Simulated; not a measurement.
# Clamped-ion strain scan in AlGaP2

Method: DFT PBE, scalar-relativistic, plane waves, PAW. Cutoff 420 eV, Γ-centred 8×8×6 k-points, Gaussian smearing of 0.05 eV. No spin polarisation. Energies are free energies at this smearing, counted from the undisturbed cell; pressure is positive in compression.

The undisturbed cell (relaxed at this level; it needn't be the usual structure):

```
Al Ga P
1.0
     3.89608    0.00000    0.00000
     0.00000    3.89608    0.00000
     0.00000    0.00000    5.50200
Al Ga P
1 1 2
Direct
  0.50000 0.50000 0.50000
  0.00000 0.00000 0.00000
  0.00000 0.50000 0.25116
  0.50000 0.00000 0.74884
```

The cell is strained by ε times the Voigt pattern (0, 0, 0, 0, 1, 0) (xx, yy, zz, yz, xz, xy; engineering shear) with fractional coordinates fixed.

```tsv
ε	ΔE (meV/atom)	stress summed along the pattern (GPa, tension positive)	pressure (GPa)	gap on the mesh (eV)
-0.0400	?	-3.34	?	1.48
-0.0200	2.2	-1.67	0.1	1.58
0.0000	0.0	0.00	0.0	1.67
0.0100	0.5	0.83	0.0	1.63
0.0300	4.9	2.50	0.1	1.53
```

Task: Give the withheld values.

Result: ΔE (meV/atom) at ε = -0.0400: 8.7; pressure (GPa) at ε = -0.0400: 0.2.

Cost: 5 runs of about 1.6 core-minutes in all, on Arm Neoverse V2 (shared hosts).